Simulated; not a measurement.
# BaAl2Te4: the gap from level to level

A database entry relaxed whole under r2SCAN at zero pressure (P4/nbm, No. 125):

```
CELL_PARAMETERS angstrom
8.65195 0.00000 0.00000
0.00000 8.65195 0.00000
0.00000 0.00000 6.74174
ATOMIC_POSITIONS crystal
Ba 0.00000 0.00000 0.00000
Ba 0.50000 0.50000 0.00000
Al 0.50000 0.00000 0.00000
Al 0.00000 0.50000 0.00000
Al 0.50000 0.00000 0.50000
Al 0.00000 0.50000 0.50000
Te 0.66568 0.83432 0.74968
Te 0.16568 0.66568 0.74968
Te 0.33432 0.16568 0.74968
Te 0.83432 0.33432 0.74968
Te 0.66568 0.16568 0.25032
Te 0.16568 0.33432 0.25032
Te 0.33432 0.83432 0.25032
Te 0.83432 0.66568 0.25032
```

Its volume is 36.05 Å³ an atom, +3.7 % against the entry's 34.77, a cell as deposited in COD (1982).

Single points on this cell with plane-wave PAW DFT (r2SCAN 500 eV, hybrids 420 eV; fermi-dirac occupations of width 0.020 eV; no moments): r2SCAN on a 4×4×4 Γ-centred mesh; r2SCAN with spin-orbit coupling on a 4×4×4 Γ-centred mesh.

Problem. How do gap, pressure and charges move from level to level?

Solution. The runs give:

| level | gap (eV), or kind | pressure (GPa) | Bader charge of Ba (e) | Bader charge of Al (e) | Bader charge of Te (e) |
| --- | --- | --- | --- | --- | --- |
| r2SCAN | 2.03 | 0.0 | +1.47 | +2.00 | -1.37 |
| r2SCAN with spin-orbit coupling | 1.79 | 0.0 | +1.47 | +2.00 | -1.37 |

Under r2SCAN the gap is 2.03 eV, over mesh and band path. Spin-orbit coupling moves the r2SCAN gap by -0.24 eV.

Caveats: the relaxation kept the start's symmetry; pressure is positive in compression.

Time and hardware: 3 timed runs behind this (inputs of 14 atoms) took 2.1 to 25 min of wall time each, on 4 threads of Arm Neoverse V2. Launch command: `dft run input.yaml --threads 4 --pin off --max-ram 10240MiB --backend cpu --events-out ev --progress --plain --runs-dir out`. The hosts were shared, and the program was a development build.
